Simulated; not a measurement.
## ZrOs: how the free axis answers a strain

ZrOs, Pm-3m, a = 3.247 Å. The structure is a COD entry; whether it is the stable form wasn't checked. The program: PBEsol, PAW, 420 eV, Γ-centred 16×16×16 mesh on 2 atoms, Gaussian smearing 0.10 eV; no spin polarisation. Series: uniaxial strain along a, with b, c and atoms relaxed; x is the strain in per cent. y is the change of c in per cent of 3.247 Å.

```
x (%) y (%)
 -3.0      ?
 -2.0   0.53
 -1.0   0.26
  0.0   0.00
  1.0  -0.28
  2.0  -0.54
  3.0  -0.79
```

Fit y = c1 x + c2 x² to the other rows, say what c1 measures, and predict the missing y.

Least squares on the rows shown. y = −0.2659 x + 8.242×10⁻⁵ x². So −c1 = 0.266 is Poisson's ratio for this pair of axes. At x = -3.0 the fit asked for gives 0.80 %. The run gave 0.80 %, the same to the digits shown.

Spin–orbit coupling is left out, which can shift energies with elements as heavy as these.

Wall times with 2 atoms in the input, where recorded: PBEsol single point, 4.2 s; PBEsol cell relaxation (6 runs), 42 to 45 s each. They ran on one thread of Arm Neoverse V2. This isn't a like-for-like benchmark. The hosts were shared, so the times are rough. The program was a development build.
